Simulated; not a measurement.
Runs of the program on LuH2. Symmetry: Fm-3m, No. 225, cubic system. Conventional cell: a = 5.033 Å, b = 5.033 Å, c = 5.033 Å, α = 90.00°, β = 90.00°, γ = 90.00°. Lu (site symmetry m-3m) is surrounded by 8 H at 2.18 Å. H (site symmetry -43m) has 4 Lu at 2.18 Å as nearest neighbours.

| task | level | cell | smearing | pressure (GPa) | relaxed volume (Å³/atom) |
| --- | --- | --- | --- | --- | --- |
| relaxation of cell and atoms | PBEsol+D4 | relaxed | fermi-dirac 0.05 eV | 0.0 | 9.93 |
| relaxation of cell and atoms | PBEsol+D3(BJ) | relaxed | fermi-dirac 0.05 eV | 0.0 | (a) |
| relaxation of cell and atoms | PBE+D4 | relaxed | fermi-dirac 0.05 eV | 0.0 | 10.11 |
| single point | PBE | as given | gaussian 0.023 eV | (b) | - |
| relaxation of cell and atoms | PBE+D3(BJ) | relaxed | fermi-dirac 0.05 eV | 0.0 | 10.20 |

Alike in all rows: potentials or basis built-in PAW; no spin polarisation; k mesh 9 × 9 × 9; cutoff (eV) 420.

Question: Estimate the missing entries.

Answer: (a) 9.85; (b) -0.7.

Caveats: the plane-wave basis is chosen anew once the cell has moved, so the energies of steps on either side of that aren't comparable (some runs); the PAW data sets come from PBE, with cores solved anew for the run's functional, which leaves a small shift of forces and pressure (some runs).

Wall-clock times with 3 atoms in the input: PBE single point, 0.45 s; PBE+D3(BJ) cell relaxation, 2 s; PBE+D4 cell relaxation, 2.7 s; PBEsol+D3(BJ) cell relaxation, 2.8 s; PBEsol+D4 cell relaxation, 2.9 s. They ran on 2 threads of Intel Xeon 6975P-C (Granite Rapids). Each time covers all that its run computed. The hosts were shared with other jobs. The program was a development build.
